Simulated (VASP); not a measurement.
NiO2, 6 atoms in the cell. Symmetry: P-3m1, No. 164, trigonal system. Conventional cell: a = 2.799 Å, b = 2.799 Å, c = 4.618 Å, α = 90.00°, β = 90.00°, γ = 120.00°. Ni (site symmetry -3m) has 6 O at 1.88 Å as nearest neighbours. O (site symmetry 3m) has 3 Ni at 1.88 Å as nearest neighbours. The cell comes from a database or a generator and needn't be the stable form of this composition.

| Quantity | Value |
| --- | --- |
| Program | VASP 6.6.1 |
| Task | single point |
| Functional | PBE |
| Potentials or basis | VASP PAW PBE potentials, release 64 (Ni, O) |
| Cutoff | 520 eV |
| k mesh | 7 × 4 × 5 |
| Occupations | fermi-dirac, width 0.05 eV |
| Spin | collinear spin, antiferromagnetic start |
| Starting moments | [1.0, -1.0, 0.0, 0.0, 0.0, 0.0] μB |
| Hubbard terms | Ni d U = 6 eV |
| Supercell matrix | [1, 1, 0, -1, 1, 0, 0, 0, 1] |
| Further INCAR settings | ALGO = Fast; EDIFF = 1e-07 |

Potentials or basis: VASP PAW PBE potentials, release 64 (Ni, O).

Run with:

```console
$ cat potpaw_PBE.64/Ni/POTCAR potpaw_PBE.64/O/POTCAR > POTCAR
$ mpirun -np 1 vasp_std > vasp.out
```

Hardware: 1 thread of Intel(R) Xeon(R) Platinum 8488C (Sapphire Rapids) (shared host).

Question: How long does it take, and how much memory?

Answer: Run time: 3.7 min on 1 thread of Intel(R) Xeon(R) Platinum 8488C (Sapphire Rapids) (shared host), peak memory 0.26 GiB. Counts: scf iterations 24, k points 44.
